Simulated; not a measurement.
**Relativistic treatment of GaIr**

```
Ga Ir
1.0
     3.00400    0.00000    0.00000
     0.00000    3.00400    0.00000
     0.00000    0.00000    3.00400
Ga Ir
1 1
Direct
  0.00000 0.00000 0.00000
  0.50000 0.50000 0.50000
```

Atoms are numbered in the order listed.

The cell comes from COD entry 1523837, which wasn't checked; take it as a given geometry.

One fixed cell is solved with PBE by all-electron LAPW under different relativistic treatments. Pressure is positive in compression.

Settings: a Γ-centred 12×12×12 k mesh, Fermi–Dirac smearing of 0.05 eV, basis error target 0.25 meV/atom, no spin polarisation.

(1) One of the runs gave P (GPa) = 29.70, lowest level at Γ above −25 eV, from the valence-band top or, without a gap, the Fermi level (eV) = -16.37. Which setting was it?
A. with spin–orbit coupling
B. non-relativistic
C. scalar-relativistic

## Answers

(1) B. The full set:
| setting | P (GPa) | lowest level at Γ above −25 eV, from the valence-band top or, without a gap, the Fermi level (eV) |
| --- | --- | --- |
| scalar-relativistic | 12.95 | -15.71 |
| non-relativistic | 29.70 | -16.37 |
| with spin–orbit coupling | 13.21 | -15.88 |

Run times: 3 timed runs behind this (inputs of 2 atoms) needed 18 s to 2.8 min of wall time each, on one thread of AMD EPYC 9R45 (Zen 5), where recorded. Launch command: `dft run input.yaml --threads 1 --pin off --max-ram 2048MiB --backend cpu --events-out ev --progress --plain --runs-dir out`. Some hosts were shared, and the program was a development build.
